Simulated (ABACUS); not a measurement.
# SnS (P1) in ABACUS: convergence with wavefunction cutoff

Aim: find how far wavefunction cutoff must go before the results for SnS settle, at RPBE. This setting moves, with any that are tied to it; all else stays.

Program: ABACUS 3.10.1. These are calculated values, not measurements. Logs are shortened: lines on timing, memory, paths and dates and some standing lists are left out, and cuts for length are marked.

## (1) The cell of the first run

The typed cell holds 2 atoms: a = 4.101 Å, b = 4.101 Å, c = 4.101 Å, α = 60.00°, β = 60.00°, γ = 60.00°.

The cell isn't the ideal one: atoms moved at random.

## (2) With wavefunction cutoff 14 Ry

INPUT

```
INPUT_PARAMETERS
suffix              SnS
calculation         scf
basis_type          pw
pseudo_dir          ./
symmetry            1
dft_functional      GGA_X_RPBE+GGA_C_PBE
ecutwfc             14
pseudo_rcut         10
nspin               1
nbands              14
ks_solver           dav
smearing_method     mv
smearing_sigma      0.00734986
scf_thr             1e-08
scf_nmax            100
mixing_type         broyden
mixing_beta         0.7
cal_force           1
cal_stress          1
ecutrho             112
kpar                4
```

STRU

```
ATOMIC_SPECIES
Sn 118.7100 sn_pbe_v1.4.uspp.F.UPF
S 32.0600 s_pbe_v1.4.uspp.F.UPF

LATTICE_CONSTANT
1.8897261246

LATTICE_VECTORS
0.0000000000 2.9000000000 2.9000000000
2.9000000000 0.0000000000 2.9000000000
2.9000000000 2.9000000000 0.0000000000

ATOMIC_POSITIONS
Direct

Sn
0.0
1
0.4835910000 0.4897970000 0.5279110000 1 1 1

S
0.0
1
0.0133690000 -0.0141360000 0.0095620000 1 1 1
```

KPT

```
K_POINTS
0
Gamma
5 5 5 0 0 0
```

Potentials or basis: GBRV ultrasoft 1.5 PBE, plane waves.

Run with:

```console
$ OMP_NUM_THREADS=1 mpirun -np 4 abacus > log
```

It took 3.7 s on 4 MPI ranks of Intel Xeon Platinum 8488C (Sapphire Rapids), shared host; peak memory 0.28 GiB.

What came out:

```yaml
Free_energy: -2492.4421 eV
Pressure: -25.9 GPa
Largest_force: 0.024 eV/Å
Band_gap_on_the_k_mesh: 1.27 eV, indirect (least direct gap 1.31 eV)
```

## (3) With wavefunction cutoff 18 Ry

INPUT: that of step 2 with these lines changed.

```diff
@@ -7,3 +7,3 @@
 dft_functional      GGA_X_RPBE+GGA_C_PBE
-ecutwfc             14
+ecutwfc             18
 pseudo_rcut         10
@@ -20,3 +20,3 @@
 cal_stress          1
-ecutrho             112
+ecutrho             144
 kpar                4
```

STRU is that of step 2.

KPT is that of step 2.

Potentials or basis: GBRV ultrasoft 1.5 PBE, plane waves.

Run with:

```console
$ OMP_NUM_THREADS=1 mpirun -np 4 abacus > log
```

Wall time 5.8 s (4 MPI ranks of Intel Xeon Platinum 8488C (Sapphire Rapids), shared host); peak memory 0.32 GiB.

Results:

* Free energy: -2493.6020 eV
* Pressure: -2.0 GPa
* Largest force: 0.021 eV/Å
* Band gap on the k mesh: 1.26 eV, indirect (least direct gap 1.27 eV)

## (4) With wavefunction cutoff 22 Ry

INPUT: that of step 3 with these lines changed.

```diff
@@ -7,3 +7,3 @@
 dft_functional      GGA_X_RPBE+GGA_C_PBE
-ecutwfc             18
+ecutwfc             22
 pseudo_rcut         10
@@ -20,3 +20,3 @@
 cal_stress          1
-ecutrho             144
+ecutrho             176
 kpar                4
```

STRU is that of step 3.

KPT is that of step 3.

Run with:

```console
$ OMP_NUM_THREADS=1 mpirun -np 4 abacus > log
```

Wall time 8 s (4 MPI ranks of Intel Xeon Platinum 8488C (Sapphire Rapids), shared host); peak memory 0.4 GiB.

What came out:

* Free energy: -2494.4702 eV
* Pressure: -10.7 GPa
* Largest force: 0.010 eV/Å
* Band gap on the k mesh: 1.27 eV, indirect (least direct gap 1.27 eV)

## (5) With wavefunction cutoff 28 Ry

INPUT: that of step 4 with these lines changed.

```diff
@@ -7,3 +7,3 @@
 dft_functional      GGA_X_RPBE+GGA_C_PBE
-ecutwfc             22
+ecutwfc             28
 pseudo_rcut         10
@@ -20,3 +20,3 @@
 cal_stress          1
-ecutrho             176
+ecutrho             224
 kpar                4
```

STRU is that of step 4.

KPT is that of step 4.

Run with:

```console
$ OMP_NUM_THREADS=1 mpirun -np 4 abacus > log
```

Wall time 11 s (4 MPI ranks of Intel Xeon Platinum 8488C (Sapphire Rapids), shared host); peak memory 0.52 GiB.

Results:

```
Free energy            : -2496.0278 eV
Pressure               : -8.4 GPa
Largest force          : 0.007 eV/Å
Band gap on the k mesh : 1.27 eV, indirect (least direct gap 1.28 eV)
```

## (6) With wavefunction cutoff 34 Ry

INPUT: that of step 5 with these lines changed.

```diff
@@ -7,3 +7,3 @@
 dft_functional      GGA_X_RPBE+GGA_C_PBE
-ecutwfc             28
+ecutwfc             34
 pseudo_rcut         10
@@ -20,3 +20,3 @@
 cal_stress          1
-ecutrho             224
+ecutrho             272
 kpar                4
```

STRU is that of step 5.

KPT is that of step 5.

Potentials or basis: GBRV ultrasoft 1.5 PBE, plane waves.

Run with:

```console
$ OMP_NUM_THREADS=1 mpirun -np 4 abacus > log
```

It took 15 s on 4 MPI ranks of Intel Xeon Platinum 8488C (Sapphire Rapids), shared host; peak memory 0.6 GiB.

It converged, with:

* Free energy: -2496.6268 eV
* Pressure: 0.5 GPa
* Largest force: 0.014 eV/Å
* Band gap on the k mesh: 1.27 eV, indirect (least direct gap 1.27 eV)

## (7) With wavefunction cutoff 40 Ry

INPUT: that of step 6 with these lines changed.

```diff
@@ -7,3 +7,3 @@
 dft_functional      GGA_X_RPBE+GGA_C_PBE
-ecutwfc             34
+ecutwfc             40
 pseudo_rcut         10
@@ -20,3 +20,3 @@
 cal_stress          1
-ecutrho             272
+ecutrho             320
 kpar                4
```

STRU is that of step 6.

KPT is that of step 6.

Run with:

```console
$ OMP_NUM_THREADS=1 mpirun -np 4 abacus > log
```

Run time: 16 s. Hardware: 4 MPI ranks of Intel Xeon Platinum 8488C (Sapphire Rapids), shared host; peak memory 0.72 GiB.

It converged, with:

```
Free energy            : -2496.6777 eV
Pressure               : 2.9 GPa
Largest force          : 0.014 eV/Å
Band gap on the k mesh : 1.27 eV, indirect (least direct gap 1.27 eV)
```

## (8) With wavefunction cutoff 48 Ry

INPUT: that of step 7 with these lines changed.

```diff
@@ -7,3 +7,3 @@
 dft_functional      GGA_X_RPBE+GGA_C_PBE
-ecutwfc             40
+ecutwfc             48
 pseudo_rcut         10
@@ -20,3 +20,3 @@
 cal_stress          1
-ecutrho             320
+ecutrho             384
 kpar                4
```

STRU is that of step 7.

KPT is that of step 7.

Run with:

```console
$ OMP_NUM_THREADS=1 mpirun -np 4 abacus > log
```

Run time: 24 s. Hardware: 4 MPI ranks of Intel Xeon Platinum 8488C (Sapphire Rapids), shared host; peak memory 0.88 GiB.

The run converged. Its results:

```
Free energy            : -2496.7377 eV
Pressure               : 1.6 GPa
Largest force          : 0.016 eV/Å
Band gap on the k mesh : 1.27 eV, indirect (least direct gap 1.27 eV)
```

## (9) With wavefunction cutoff 60 Ry

INPUT: that of step 8 with these lines changed.

```diff
@@ -7,3 +7,3 @@
 dft_functional      GGA_X_RPBE+GGA_C_PBE
-ecutwfc             48
+ecutwfc             60
 pseudo_rcut         10
@@ -20,3 +20,3 @@
 cal_stress          1
-ecutrho             384
+ecutrho             480
 kpar                4
```

STRU is that of step 8.

KPT is that of step 8.

Potentials or basis: GBRV ultrasoft 1.5 PBE, plane waves.

Run with:

```console
$ OMP_NUM_THREADS=1 mpirun -np 4 abacus > log
```

running log:

```text
ABACUS v3.10.1

               Atomic-orbital Based Ab-initio Computation at UStc

 ------------------------------------------------------------------------------------

 READING GENERAL INFORMATION
                           global_out_dir = OUT.SnS/
                           global_in_card = INPUT
                               pseudo_dir = ./
                              orbital_dir =
                                    DSIZE = 4
                                    GSIZE = 1

 READING UNITCELL INFORMATION
                                    ntype = 2
                  lattice constant (Bohr) = 1.88973
              lattice constant (Angstrom) = 1

 READING ATOM TYPE 1
                               atom label = Sn
                      L=0, number of zeta = 1
                      L=1, number of zeta = 1
                      L=2, number of zeta = 1
             number of atom for this type = 1

 READING ATOM TYPE 2
                               atom label = S
                      L=0, number of zeta = 1
                      L=1, number of zeta = 1
                      L=2, number of zeta = 1
             number of atom for this type = 1

                        TOTAL ATOM NUMBER = 2
DIRECT COORDINATES
    atom                   x                   y                   z     mag                  vx                  vy                  vz
taud_Sn1            0.4835910000        0.4897970000        0.5279110000  0.0000        0.0000000000        0.0000000000        0.0000000000
taud_S1            0.0133690000        0.9858640000        0.0095620000  0.0000        0.0000000000        0.0000000000        0.0000000000

                          Volume (Bohr^3) = 329.17
                             Volume (A^3) = 48.7779

 Lattice vectors: (Cartesian coordinate: in unit of a_0)
                   +0                +2.9                +2.9
                 +2.9                  +0                +2.9
                 +2.9                +2.9                  +0
 Reciprocal vectors: (Cartesian coordinate: in unit of 2 pi/a_0)
            -0.172414           +0.172414           +0.172414
            +0.172414           -0.172414           +0.172414
            +0.172414           +0.172414           -0.172414
 The esolver type has been set to : ksdft_pw

                PAO radial cut off (Bohr) = 10

 Read in pseudopotential file is sn_pbe_v1.4.uspp.F.UPF
                     pseudopotential type = US
          exchange-correlation functional = PBE
                 nonlocal core correction = 1
                        valence electrons = 14
                                     lmax = 2
                           number of zeta = 3
                     number of projectors = 6
                           L of projector = 0
                           L of projector = 0
                           L of projector = 1
                           L of projector = 1
                           L of projector = 2
                           L of projector = 2
 XC functional updated to : GGA_X_RPBE+GGA_C_PBE
[... 201 lines left out ...]

 Init Non-Local PseudoPotential table :
 Init Non-Local-Pseudopotential done.

                                     npwx = 2637

 Make real space PAO into reciprocal space.
       max mesh points in Pseudopotential = 769
     dq(describe PAO in reciprocal space) = 0.01
                                    max q = 934

 number of pseudo atomic orbitals for Sn is 3
WARNING: norm of atomic wavefunction # 3 of atomic type Sn is 0.999978, renormalized

 number of pseudo atomic orbitals for S is 2
WARNING: norm of atomic wavefunction # 2 of atomic type S is 0.999995, renormalized

 -------------------------------------------
 SELF-CONSISTENT
 -------------------------------------------
                                 init_chg = atomic

 PW ALGORITHM --------------- ION=   1  ELEC=   1--------------------------------

 Density error is 0.661016211176
                          Error Threshold = 0.01
----------------------------------------------------------
     Energy           Rydberg                 eV
----------------------------------------------------------
 E_KohnSham     -183.2895162386      -2493.7818045083
 E_Harris       -191.5460800854      -2606.1181187255
 E_Fermi        0.7223615706         9.8282333758
----------------------------------------------------------
[... 63 lines left out ...]
 Density error is 6.71446871128e-09
                          Error Threshold = 5.66912447367e-09
----------------------------------------------------------
     Energy           Rydberg                 eV
----------------------------------------------------------
 E_KohnSham     -183.5128536183      -2496.8204654484
 E_KS(sigma->0) -183.5128536183      -2496.8204654484
 E_Harris       -183.5134373746      -2496.8284078611
 E_band         -7.3267536920        -99.6855980535
 E_one_elec     -61.7444559668       -840.0764210587
 E_Hartree      43.4767522743        591.5315614651
 E_xc           -51.5351606990       -701.1718328517
 E_Ewald        -113.7099892268      -1547.1037730031
 E_entropy(-TS) 0.0000000000         0.0000000000
 E_descf        0.0000000000         0.0000000000
 E_exx          0.0000000000         0.0000000000
 E_Fermi        0.6790253925         9.2386144244
----------------------------------------------------------

 charge density convergence is achieved
 final etot is -2496.8204654 eV
 EFERMI = 9.2386144244 eV

 STATE ENERGY(eV) AND OCCUPATIONS    NSPIN == 1
 1/16 kpoint (Cartesian) = 0.0000 0.0000 0.0000 (2637 pws)
       1       -12.9700      0.0160000
       2       -12.9696      0.0160000
       3       -12.9688      0.0160000
       4       -12.9587      0.0160000
       5       -12.9578      0.0160000
       6       -5.25530      0.0160000
       7        4.01262      0.0160000
       8        6.13391      0.0160000
       9        6.15229      0.0160000
      10        6.17208      0.0160000
      11        13.4920        0.00000
      12        13.5611        0.00000
      13        13.6390        0.00000
      14        14.7532        0.00000
[... 66 lines left out ...]
       1       -12.9773      0.0320000
       2       -12.9702      0.0320000
       3       -12.9610      0.0320000
       4       -12.9540      0.0320000
       5       -12.9472      0.0320000
       6       -4.29862      0.0320000
       7        1.55044      0.0320000
       8        5.24741      0.0320000
       9        5.48470      0.0320000
      10        6.95843      0.0320000
      11        10.9657        0.00000
      12        12.2884        0.00000
      13        12.3804        0.00000
      14        14.2566        0.00000

[... levels at 10 further k points ...]

------------------------------------------------------------------------------------------
 TOTAL-FORCE (eV/Angstrom)
------------------------------------------------------------------------------------------
                       Sn1        -0.0098639638         0.0044397861         0.0119494676
                        S1         0.0098639638        -0.0044397861        -0.0119494676
------------------------------------------------------------------------------------------

----------------------------------------------------------------
 TOTAL-STRESS (KBAR)
----------------------------------------------------------------
        27.6043351962        -0.3037279041        -0.6833435338
        -0.3037279041        26.7329679125         0.3517218069
        -0.6833435338         0.3517218069        28.0163658589
----------------------------------------------------------------
 TOTAL-PRESSURE: 27.451223 KBAR

 --------------------------------------------
 !FINAL_ETOT_IS -2496.8204654483961349 eV
 --------------------------------------------
```

stdout:

```text
ABACUS v3.10.1

               Atomic-orbital Based Ab-initio Computation at UStc

 dft_functional readin is: GGA_X_RPBE+GGA_C_PBE
 dft_functional in pseudopot file is: PBE
 Please make sure this is what you need
 dft_functional readin is: GGA_X_RPBE+GGA_C_PBE
[... 39 lines left out ...]
 DA7     -2.49682047e+03  -3.07224270e-06   6.7145e-09   2.16
----------------------------------------------------------------
 TOTAL-STRESS (KBAR)
----------------------------------------------------------------
        27.6043351962        -0.3037279041        -0.6833435338
        -0.3037279041        26.7329679125         0.3517218069
        -0.6833435338         0.3517218069        28.0163658589
----------------------------------------------------------------
 TOTAL-PRESSURE: 27.451223 KBAR
```

Wall time 35 s (4 MPI ranks of Intel Xeon Platinum 8488C (Sapphire Rapids), shared host); peak memory 1.1 GiB.

Results:

```
Free energy            : -2496.8205 eV
Pressure               : 2.7 GPa
Largest force          : 0.016 eV/Å
Band gap on the k mesh : 1.27 eV, indirect (least direct gap 1.27 eV)
```

## (10) Result

| wavefunction cutoff | energy less the tightest run, at zero smearing (meV/atom) | pressure (GPa) | largest force (eV/Å) | gap on the mesh (eV) | SCF cycles | CPU time (s) |
| --- | --- | --- | --- | --- | --- | --- |
| 14 Ry | 2189.17 | -25.89 | 0.024 | 1.266 | 7 | 14 |
| 18 Ry | 1609.24 | -2.05 | 0.021 | 1.259 | 8 | 23 |
| 22 Ry | 1175.12 | -10.73 | 0.010 | 1.266 | 8 | 32 |
| 28 Ry | 396.35 | -8.38 | 0.007 | 1.268 | 7 | 42 |
| 34 Ry | 96.83 | 0.48 | 0.014 | 1.268 | 7 | 58 |
| 40 Ry | 71.40 | 2.88 | 0.014 | 1.268 | 7 | 64 |
| 48 Ry | 41.36 | 1.55 | 0.016 | 1.268 | 7 | 95 |
| 60 Ry | 0.00 | 2.75 | 0.016 | 1.268 | 7 | 140 |

Against the tightest run, the largest force stays within 0.005 eV/Å from 34 Ry on; the gap on the mesh stays within 0.01 eV from 14 Ry on. Not settled before the last step: the energy (to 1 meV/atom), the pressure (to 0.1 GPa). The tightest run that finished is the yardstick and may itself not be fully converged.

Caveats: the potentials were made for another functional, which shifts forces and pressure; spin-orbit coupling is left out, which moves the levels of the heavy elements; an odd mesh through Γ misses points on the zone boundary, where band edges often lie.
